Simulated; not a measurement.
This guess for ScRu2 is about to be relaxed.

```cif
data_structure
_symmetry_space_group_name_H-M 'P4_2/mnm'
_symmetry_Int_Tables_number 136
_cell_length_a 4.3589
_cell_length_b 4.3589
_cell_length_c 4.7414
_cell_angle_alpha 90.000
_cell_angle_beta 90.000
_cell_angle_gamma 90.000
_cell_volume 90.09
loop_
_atom_site_label
_atom_site_type_symbol
_atom_site_symmetry_multiplicity
_atom_site_Wyckoff_symbol
_atom_site_fract_x
_atom_site_fract_y
_atom_site_fract_z
_atom_site_occupancy
Sc1 Sc 2 a 0.00000 0.00000 0.00000 1
Ru1 Ru 4 g 0.33579 0.66421 0.00000 1
```

Theory: DFT PBE, scalar-relativistic, plane waves, PAW. Cutoff 420 eV, Gaussian smearing, Γ-centred meshes. Cell and atoms relax first on a coarse mesh and then on a finer one. In between, the cell is made exact in the group found at 0.06 Å. In metals the finer mesh still leaves noise of several meV/atom or more. The steps can't lower the symmetry of their start. Collinear spin is switched on along the way, since trial moments persisted in a coarse test.

A guess keeps its type if space group and coordination stay and the shape of the cell changes little (axis ratios within about 15 %, angles within 6°); the volume may change.

Problem. Will the relaxed cell still be of the starting type?

Solution. It keeps its type. The symmetry stays P4_2/mnm (No. 136). The volume per atom grows by 32.6 %, from 15.0 to 19.9 Å³. The shortest distance goes from 2.02 Å (Ru–Ru) to 2.30 Å (Sc–Ru). The ratio c/a of the conventional cell changes by a factor of 0.91. Counting neighbours within 15 % of an atom's shortest distance, the start has Ru 2, Sc 2 and the end Ru 2, Sc 2.

Energies over the elements count from the elements' standard structures at the same level, with no fitted energy shifts.

Problem. At what energy does it end?

Solution. +1.24 eV/atom. A positive value: parting into the elements would lower its energy.

The last run used collinear spin, an 8×8×8 mesh for its 6-atom cell and Gaussian smearing of 0.10 eV. The magnetic state reached may not be the lowest. Symmetry constrained the relaxation, so the result can be a saddle point. Another cell of ScRu2 relaxed alike but without spin, in P6_3/mmc (a Materials Project cell), lies 1.62 eV/atom lower, so this cell isn't the stable form at this level.

Wall time of the runs, where recorded: PBE single point (2 runs, 6 atoms), 2.8 to 22 s each; PBE cell relaxation (3 runs, 6 to 12 atoms), 37 s to 7.2 min each. They ran on one thread of Intel Xeon Platinum 8488C (Sapphire Rapids). Launch command: `dft run input.yaml --threads 1 --pin off --max-ram 2560MiB --backend cpu --events-out ev --progress --plain --runs-dir out`. Each time covers all that its run computed. The hosts were shared, so the times are rough. The program was a development build.
